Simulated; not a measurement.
Input and command of a calculation (plane waves; scalar-relativistic PAW potentials unless the input names others):

```yaml
crystal:
  lattice:
    - [4.2622815643, 0.0, 0.0]
    - [-2.1311407821, 3.6912441127, 0.0]
    - [0.0, 0.0, 5.1818035175]
  atoms:
    - { symbol: Sr, position: [0.0, 0.0, 0.0] }
    - { symbol: Ga, position: [0.33333333, 0.66666667, 0.5] }
    - { symbol: Ga, position: [0.66666667, 0.33333333, 0.5] }
basis:
  ecutwfc: 420
kpoints:
  mp_grid: { grid: [12, 12, 8] }
hamiltonian:
  xc: pbesol
scf:
  occupations: { method: fixed }
  max_iter: 50
output:
  forces: true
  eigenvalues: true
  stress: true
```

```bash
dft run input.yaml --threads 1 --pin off --max-ram 1331MiB --backend cpu --events-out ev --progress --plain --runs-dir out
```

Abridged log:
```
Pseudopotentials: kind: paw
Pseudopotential: Sr, paw, valence charge 10, recommended cutoff 420 eV (normal)
Pseudopotential: Ga, paw, valence charge 13, recommended cutoff 420 eV (normal)
Functional definition: PBEsol
Crystal: 3 atoms, lattice volume = 81.526 Å³
Basis set: ecut = 420 eV, 1607 PW (Γ), exchange–correlation on 60×60×72 points (8 copies of the dense FFT grid, shifted against one another)
Bands: 22, of which v1, the nominal top of the filled ones, is band 18 counted from 1 (17 counted from 0)
Symmetry: 24 space group operations
Space group: P6/mmm (ITA 191), of the structure as read, at distance tolerance 4.3e-5 Å
k-points: 95 of 1152
Initial density: superposition of atomic densities (neutral atoms: chi_scale 0, normalization atom), corrected by the library's trained network
Initial wavefunctions: pseudopotential atomic-orbital guess
Functional: x = pbesol(κ = 0.804, μ = 0.12345679), c = pbesol(β = 0.046)
SCF iter   1: F=—  HF=-10979.866966 eV  |F-HF|=—  |Δ(HF+E_count)|=         —  Δρ=6.55e-3  dr2=1.45e-1  ethr=1.77e-3  ⟨swp⟩=5.0  Hψ=9074  notcnv=0  defer=71
SCF iter   2: F=—  HF=-10979.832908 eV  |F-HF|=—  |Δ(HF+E_count)|=   3.41e-2  Δρ=3.07e-3  dr2=2.80e-2  ethr=4.03e-4  ⟨swp⟩=2.2  Hψ=3062  notcnv=0  defer=186
SCF iter   3: F=—  HF=-10979.825243 eV  |F-HF|=—  |Δ(HF+E_count)|=   7.66e-3  Δρ=1.01e-3  dr2=1.28e-3  ethr=7.79e-5  ⟨swp⟩=3.6  Hψ=3811  notcnv=0  defer=189
SCF iter   4: F=—  HF=-10979.824868 eV  |F-HF|=—  |Δ(HF+E_count)|=   3.75e-4  Δρ=6.21e-4  dr2=4.15e-4  ethr=3.55e-6  ⟨swp⟩=2.0  Hψ=3614  notcnv=0  defer=189
SCF iter   5: F=—  HF=-10979.824673 eV  |F-HF|=—  |Δ(HF+E_count)|=   1.95e-4  Δρ=1.47e-4  dr2=2.24e-5  ethr=1.15e-6  ⟨swp⟩=2.0  Hψ=3563  notcnv=0  defer=186
SCF iter   6: F=—  HF=-10979.824664 eV  |F-HF|=—  |Δ(HF+E_count)|=   9.15e-6  Δρ=2.79e-5  dr2=5.21e-7  ethr=6.23e-8  ⟨swp⟩=2.0  Hψ=3682  notcnv=0  defer=80
SCF iter   7: F=-10979.824664 eV  HF=-10979.824664 eV  |F-HF|=1.33e-9  |Δ(HF+E_count)|=   2.89e-7  Δρ=4.51e-6  dr2=1.05e-8  ethr=2.78e-10  ⟨swp⟩=9.1  Hψ=12998  notcnv=0
SCF 1 converged in 7 iterations: F = -10979.824664 eV  dr2 = 1.05e-8
SCF converged after 7 iterations
Free energy (F): -10979.824664 eV
Harris-Foulkes:  -10979.824664 eV  (|F-HF|=1.33e-9)
Internal energy: -10979.824664 eV  (E = F + TS)
E sigma→0 (E₀):  -10979.824664 eV
Fermi energy:    8.713747 eV
--- Forces (eV/Å), atoms counted from 1 ---
  atom   1  Sr     0.00000000     0.00000000     0.00000000
  atom   2  Ga     0.00000000     0.00000000     0.00000000
  atom   3  Ga     0.00000000     0.00000000     0.00000000
--- Stress (GPa, compression-positive) ---
        1.114147       0.000000       0.000000
        0.000000       1.114147       0.000000
        0.000000       0.000000      -6.958073
  P = ⅓ Tr σ = -1.5766 GPa (-15.766 kbar)
```

**Question.** What is wrong with this input?

**Answer.** The fault is fixed occupations on a metal: they fill the same number of bands at every k-point, while the true filling differs from point to point (scf.occupations: {"method": "gaussian", "width": 0.1} → {"method": "fixed"}, the first being the value of the sound run). Setting it back cures it. The log, from which this was withheld above, says: «WARN: a fill by count may have filled part of one level: at k-index 0 the highest filled band, 8.095054 eV, and the lowest empty band, 8.095054 eV, stand 0.000e0 eV apart, within the solve's uncertainty, 3.162e-4 eV. If they are one level, whatever splits it, however little, can move the result. A smearing (`scf.occupations.method` with a `width`) well over the split that the run's distortions make …» The run converged all the same, with an energy at zero smearing 62.23 meV/atom above the reference's, pressure -1.58 GPa, largest force 0.000 eV/Å, no gap on the mesh, so convergence alone doesn't show that an input is right. A reference run from the same start on usual settings converged with pressure -2.06 GPa, largest force 0.000 eV/Å, no gap on the mesh.

Timing: of two timed runs behind this (inputs of 3 atoms), the shorter needed 26 s of wall time and the longer 28 s, on one thread (processor not recorded). Among them: PBEsol single point, 28 s. The program was a development build.
